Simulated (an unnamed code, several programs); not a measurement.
Al₂Se₃ (started from an entry of an open crystallographic database), relaxed with PBE in the unnamed code (plane waves, PAW): it is monoclinic, Cc (No. 9); a = 11.964 Å, b = 6.844 Å, c = 7.431 Å, β = 121.1° in the conventional setting, 26.05 Å³ an atom. Around Al lie 4 Se at 2.33–2.47 Å; around Al lie 4 Se at 2.34–2.48 Å; around Se lie 3 Al at 2.46–2.48 Å; around Se lie 2 Al at 2.33–2.34 Å; around Se lie 3 Al at 2.45–2.47 Å. The cell was then scaled with its shape and fractional coordinates held, which makes it stiffer than a relaxed compression. Calculated for a static, non-magnetic cell.

| V (Å³/atom) | E (meV/atom) |
| --- | --- |
| 24.490 | 18.52 |
| 26.053 | 0.00 |
| 26.834 | 3.89 |
| 27.616 | 14.84 |

Q: Pass a cubic E = c₀ + c₁u + c₂u² + c₃u³, with u = V − 26.248 Å³, through these points.

A: c₀ = 0.24, c₁ = +2.534, c₂ = 6.564, c₃ = -0.4504 (meV and Å³).

Q: Where is the minimum, and what bulk modulus follows?

A: dE/du = 0 at u = -0.189, so V₀ = 26.06 Å³. B = V₀ d²E/dV² = 26.06 × (2c₂ + 6c₃u) = 26.06 × 13.640 = 355 meV/Å³, and 1 meV/Å³ is 0.16022 GPa: 57 GPa. A third-order Birch-Murnaghan fit to all five points gives 26.06 Å³ and 56 GPa.

Q: Predict the energy and the pressure at the withheld volume, 25.271 Å³.

A: With u = -0.977: E ≈ 4.45 meV and P = −dE/dV ≈ +1.86 GPa. The run gives 4.40 meV and, from its stress, +1.85 GPa.

Time and hardware: 5 of the runs behind this (PBE single point; inputs of 10 atoms) took 12 to 13 s of wall time each (median 13 s), on 2 threads of Arm Neoverse V2. Launch command: `dft run input.yaml --threads 2 --pin off --max-ram 3686MiB --backend cpu --events-out ev --progress --plain --runs-dir out`. The hosts were shared, and the unnamed code was a development build.
